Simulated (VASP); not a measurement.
# In2Se3 (R-3m) in VASP: reference runs

Reference runs on In2Se3: the cell as given.

All numbers are computed with VASP 6.6.1; they aren't measurements. Logs are shortened: lines on timing, memory, paths and dates and some standing lists are left out, and cuts for length are marked.

## Step 1: The structure

The structure is trigonal, space group R-3m (No. 166). Conventional cell: a = 4.050 Å, b = 4.050 Å, c = 29.410 Å, α = 90.00°, β = 90.00°, γ = 120.00°. Around In (site symmetry 3m) lie 3 Se at 2.67 Å. Around Se (site symmetry -3m) lie 6 Se at 3.07 Å. Se (site symmetry 3m) has 3 In at 2.67 Å as nearest neighbours.

## Step 2: Single point, PBE

Contents of INCAR:

```
SYSTEM = In2Se3
PREC = Accurate ; ENCUT = 520
EDIFF = 1E-7 ; ISMEAR = -1
SIGMA = 0.05 ; LREAL = .False.
LASPH = .True. ; NELM = 100
ALGO = Normal ; ISIF = 2
LWAVE = .False. ; LCHARG = .True.
GGA = PE ; LELF = .True.
LVHAR = .True. ; NBANDS = 30
```

Contents of KPOINTS:

```
Automatic mesh
0
Gamma
  8 8 8
  0 0 0
```

Contents of POSCAR:

```
In2Se3
1.0
    2.0250000000      1.1691342951      9.8033333333
   -2.0250000000      1.1691342951      9.8033333333
    0.0000000000     -2.3382685902      9.8033333333
In Se
2 3
Direct
    0.7780000000      0.7780000000      0.7780000000
    0.2220000000      0.2220000000      0.2220000000
    0.0000000000      0.0000000000      0.0000000000
    0.5990000000      0.5990000000      0.5990000000
    0.4010000000      0.4010000000      0.4010000000
```

Potentials or basis: VASP PAW PBE potentials, release 64 (In_d, Se).

The run is started by

```console
$ cat potpaw_PBE.64/In_d/POTCAR potpaw_PBE.64/Se/POTCAR > POTCAR
$ mpirun -np 1 vasp_std > vasp.out
```

OUTCAR:

```text
SYSTEM = In2Se3
   PREC = Accurate
   ENCUT = 520
   EDIFF = 1E-7
   ISMEAR = -1
   LREAL = .False.
   LASPH = .True.
   NELM = 100
   ISIF = 2
   GGA = PE

 ion  position               nearest neighbor table
   1  0.778  0.778  0.778-   5 2.67   5 2.67   5 2.67   2 4.01   2 4.01   2 4.01
   2  0.222  0.222  0.222-   4 2.67   4 2.67   4 2.67   1 4.01   1 4.01   1 4.01
   3  0.000  0.000  0.000-
   4  0.599  0.599  0.599-   2 2.67   2 2.67   2 2.67
   5  0.401  0.401  0.401-   1 2.67   1 2.67   1 2.67

  LATTYP: Found a trigonal (rhomboedric) cell.
 ALAT       =    10.0783354004
 COS(alpha) =     0.9192574546

  Lattice vectors:

 A1 = (   2.0250000000,   1.1691342951,   9.8033333333)
 A2 = (  -2.0250000000,   1.1691342951,   9.8033333333)
 A3 = (   0.0000000000,  -2.3382685902,   9.8033333333)

Analysis of symmetry for initial positions (statically):
=====================================================================
 Subroutine PRICEL returns:
 Original cell was already a primitive cell.

 Routine SETGRP: Setting up the symmetry group for a
 trigonal (rhombohedral) supercell.

 Subroutine GETGRP returns: Found 12 space group operations
 (whereof 12 operations were pure point group operations)
 out of a pool of 12 trial point group operations.

The static configuration has the point symmetry D_3d.

Analysis of symmetry for dynamics (positions and initial velocities):
=====================================================================
 Subroutine PRICEL returns:
 Original cell was already a primitive cell.

 Routine SETGRP: Setting up the symmetry group for a
 trigonal (rhombohedral) supercell.

 Subroutine GETGRP returns: Found 12 space group operations
 (whereof 12 operations were pure point group operations)
 out of a pool of 12 trial point group operations.

The dynamic configuration has the point symmetry D_3d.

 Subroutine INISYM returns: Found 12 space group operations
 (whereof 12 operations are pure point group operations),
 and found     1 'primitive' translations

----------------------------------------------------------------------------------------

                                     Primitive cell

  volume of cell :     139.2562
[... 92 lines left out ...]
   LASPH  =      T    aspherical Exc in radial PAW
   ENCUT  =  520.0 eV  38.22 Ry    6.18 a.u.  18.74 18.74 18.74*2*pi/ulx,y,z
   NELM   =    100;   NELMIN=  2; NELMDL= -5     # of ELM steps
   EDIFF  = 0.1E-06   stopping-criterion for ELM
   LREAL  =      F    real-space projection
   EDIFFG = 0.1E-05   stopping-criterion for IOM
   NSW    =      0    number of steps for IOM
   IBRION =     -1    ionic relax: 0-MD 1-quasi-New 2-CG
   NFREE  =      0    steps in history (QN), initial steepest desc. (CG)
   ISIF   =      2    stress and relaxation
   ISYM   =      2    0-nonsym 1-usesym 2-fastsym
   POTIM  = 0.5000    time-step for ionic-motion
   TEBEG  =    0.0;   TEEND  =   0.0 temperature during run
   PSTRESS=    0.0 pullay stress
   NELECT =      44.0000    total number of electrons
   NUPDOWN=      -1.0000    fix difference up-down
   EMIN   =  10.00;   EMAX   =-10.00  energy-range for DOS
   EFERMI =   0.00;   METHOD = LEGACY
   ISMEAR =    -1;   SIGMA  =   0.05  broadening in eV -4-tet -1-fermi 0-gaus
   EFERMI_NEDOS =   21; number of points for ismear=-14 and -15
   IALGO  =     38    algorithm
   IMIX   =      4    mixing-type and parameters
     AMIX     =   0.40;   BMIX     =  1.00
     AMIX_MAG =   1.60;   BMIX_MAG =  1.00
  volume/ion in A,a.u.               =      27.85       187.95
  Fermi-wavevector in a.u.,A,eV,Ry     =   1.115033  2.107106 16.916093  1.243298
  Thomas-Fermi vector in A             =   2.251633
   LORBIT       =      0    0 simple, 1 ext, 2 COOP (PROOUT), +10 PAW based schemes
   GGA     = PE    functional components
   LHFCALC =     F    Hartree Fock is set to
   AEXX    =    0.0000 exact exchange contribution
   IVDW    =     0    specifies the selected vdW correction
   LEPSILON=     F    determine dielectric tensor
   LRPA    =     F    only Hartree local field effects (RPA)
 non-spin polarized calculation
  energy-cutoff  :      520.00
  volume of cell :      139.26
 maximum number of plane-waves:      3782
 NGX is ok and might be reduce to    80
   NGX = 37   NGY = 37   NGZ = 37

 number of electron      44.0000003 magnetization

 Free energy of the ion-electron system (eV)
  ---------------------------------------------------
  ext. energy  EPLUGINS =         0.00000000
  ---------------------------------------------------
  free energy    TOTEN  =       -15.18362848 eV

  energy without entropy =      -15.12865010  energy(sigma->0) =      -15.15613929

 E-fermi :   4.2205     XC(G=0):  -9.2272

 val. band max:        4.2152129247   @ k =  -0.2500   0.1250   0.1250
 cond. band min:       4.2208832080   @ k =   0.5000   0.5000   0.2500
 fundamental gap:      0.0056702832
 Fermi energy:         4.2205498628

 k-point     1 :       0.0000    0.0000    0.0000
  band No.  band energies     occupation
      1     -10.3714      2.00000
      2     -10.3441      2.00000
      3     -10.3182      2.00000
      4     -10.3182      2.00000
      5     -10.2970      2.00000
      6     -10.2970      2.00000
[... 781 lines left out ...]
     29       9.5732      0.00000
     30      10.0066      0.00000

 [... further k-points ...]

------------------------ aborting loop because EDIFF is reached ----------------------------------------

  FORCE on cell =-STRESS in cart. coord.  units (eV):
  Direction    XX          YY          ZZ          XY          YZ          ZX
  --------------------------------------------------------------------------------------
  -------------------------------------------------------------------------------------
  Total        2.8279608      2.8279608      0.0287687      0.0000000      0.0000000     -0.0000000
  in kB       32.5364013     32.5364013      0.3309907      0.0000000      0.0000000     -0.0000000
  external PRESSURE =      21.8012644 kB  Pullay stress =       0.0000000 kB

 VOLUME and BASIS-vectors are now :
 -----------------------------------------------------------------------------
  energy-cutoff  :      520.00
  volume of cell :      139.26
      direct lattice vectors                 reciprocal lattice vectors
     2.025000000  1.169134295  9.803333333     0.246913580  0.142555622  0.034002040
    -2.025000000  1.169134295  9.803333333    -0.246913580  0.142555622  0.034002040
     0.000000000 -2.338268590  9.803333333     0.000000000 -0.285111244  0.034002040

 POSITION                                       TOTAL-FORCE (eV/Angst)
 -----------------------------------------------------------------------------------
      0.00000      0.00000     22.88098         0.000000     -0.000000      0.945021
      0.00000      0.00000      6.52902         0.000000      0.000000     -0.945021
      0.00000      0.00000      0.00000         0.000000     -0.000000      0.000000
      0.00000      0.00000     17.61659         0.000000     -0.000000      0.524664
      0.00000      0.00000     11.79341         0.000000     -0.000000     -0.524664
 -----------------------------------------------------------------------------------
    total drift:                                0.000000      0.000000      0.000000

  FREE ENERGIE OF THE ION-ELECTRON SYSTEM (eV)
  ---------------------------------------------------
  free  energy   TOTEN  =       -15.1836284758 eV

  energy  without entropy=      -15.1286501010  energy(sigma->0) =      -15.15613929
```

OSZICAR:

```text
N       E                     dE             d eps       ncg     rms          rms(c)
DAV:   1     0.389522551114E+03    0.38952E+03   -0.19895E+04  3906   0.158E+03
DAV:   2     0.339239123050E+02   -0.35560E+03   -0.34284E+03  3930   0.396E+02
DAV:   3    -0.132045242757E+02   -0.47128E+02   -0.45710E+02  5202   0.147E+02
DAV:   4    -0.154975058476E+02   -0.22930E+01   -0.22634E+01  4610   0.315E+01
DAV:   5    -0.155811443138E+02   -0.83638E-01   -0.83585E-01  5506   0.654E+00    0.723E+00
DAV:   6    -0.152974206324E+02    0.28372E+00   -0.41068E+00  5474   0.156E+01    0.455E+00
DAV:   7    -0.152004009177E+02    0.97020E-01   -0.14989E+00  4554   0.365E+00    0.267E+00
DAV:   8    -0.151822786818E+02    0.18122E-01   -0.19228E-01  5630   0.262E+00    0.587E-01
DAV:   9    -0.151834982496E+02   -0.12196E-02   -0.15530E-02  5104   0.944E-01    0.205E-01
DAV:  10    -0.151835356752E+02   -0.37426E-04   -0.16430E-03  6048   0.237E-01    0.123E-01
DAV:  11    -0.151835885472E+02   -0.52872E-04   -0.40409E-04  4786   0.114E-01    0.420E-02
DAV:  12    -0.151836287443E+02   -0.40197E-04   -0.10816E-04  5540   0.772E-02    0.171E-02
DAV:  13    -0.151836266484E+02    0.20959E-05   -0.11467E-05  4922   0.233E-02    0.116E-02
DAV:  14    -0.151836281576E+02   -0.15092E-05   -0.51225E-06  5220   0.108E-02    0.304E-03
DAV:  15    -0.151836284983E+02   -0.34072E-06   -0.11551E-06  5028   0.480E-03    0.124E-03
DAV:  16    -0.151836284758E+02    0.22487E-07   -0.95404E-08  2664   0.174E-03
   1 F= -.15183628E+02 E0= -.15156139E+02  d E =-.549784E-01
```

stdout:

```text
POSCAR found type information on POSCAR InSe
 POSCAR found :  2 types and       5 ions
 scaLAPACK will be used
 LDA part: xc-table for (Slater+PW92), standard interpolation
 POSCAR, INCAR and KPOINTS ok, starting setup
 FFT: planning ... GRIDC
 FFT: planning ... GRID_SOFT
 FFT: planning ... GRID
 WAVECAR not read
 entering main loop
```

Run time: 26 min. Hardware: 1 thread of Intel Xeon Platinum 8488C (Sapphire Rapids), shared host; peak memory 1 GiB.

Results:

```yaml
Free_energy: -15.1836 eV
Pressure: 2.2 GPa
Largest_force: 0.945 eV/Å
Band_gap_on_the_k_mesh: none (metal or under the smearing width)
```

Forces on the atoms (eV/Å):
```
In   0.000  0.000  0.945
In   0.000  0.000 -0.945
Se   0.000  0.000  0.000
Se   0.000  0.000  0.525
Se   0.000  0.000 -0.525
```

Stress tensor (GPa, compression positive):
```
3.25 0.00 0.00
0.00 3.25 0.00
0.00 0.00 0.03
```

Levels at points of the mesh, in eV from the Fermi level:
```tsv
k point	band 18	band 19	band 20	band 21	band 22	band 23	band 24	band 25	band 26	band 27
(0.00, 0.00, 0.00)	-1.82	-1.82	-1.56	-0.75	-0.11	-0.11	1.79	2.06	4.05	4.35
(0.50, 0.00, 0.00)	-2.95	-2.72	-1.98	-1.01	-0.84	-0.08	1.38	2.10	3.45	4.31
(0.50, 0.50, 0.00)	-3.31	-2.66	-2.40	-0.45	-0.14	0.09	0.39	2.46	3.26	3.32
(0.50, 0.50, 0.50)	-2.07	-1.82	-1.82	-0.11	-0.11	0.28	0.63	2.81	3.65	4.73
```
